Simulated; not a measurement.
## A decomposition energy, worked out: BAs

Level of theory: DFT PBE, scalar-relativistic, plane waves, PAW. All cells share a 420 eV cutoff and Γ-centred k meshes spaced at most about 0.3 Å⁻¹ (2π included). No spin polarisation.

The zero of energy is the elements' standard structures at the same level; no fitted shifts are applied.

All energies are static (0 K, no zero-point motion). The reference form of As is held partly by dispersion forces, which this level lacks.

A trial structure of BAs (reached from: 4-connected net, two elements alternating, changed on relaxing; relaxed: space group F-43m (No. 216), a = 4.809 Å) has a formation energy of -0.027 eV/atom. At its composition the lowest mixture among the elements and 2 reference phases computed alike (others may be missing) consists of these:

```csv
phase,source,ΔE_f (eV/atom)
As (solid),element,-0.001
B6As (R-3m),Materials Project,-0.174
```

The lowest database cell of As (-0.001) lies slightly below the reference, hence the non-zero entry.

**Question.** Write the balanced decomposition and find its energy per atom, per formula unit and per mole of formula units.

**Answer.** Balancing B and As gives 6 BAs → 5 As + B6As. The left side holds 12 atoms, and the products take 5/12 (As) and 7/12 (B6As) of them. The mixture therefore lies at 5/12 × (-0.001) + 7/12 × (-0.174) = -0.102 eV/atom. The reaction energy is -0.102 − (-0.027) = -0.075 eV/atom. Times 2 atoms that is -0.150 eV per BAs, and times 96.485 it is -14 kJ per mole of BAs. Decomposition is downhill, so the trial structure is unstable against this mixture.
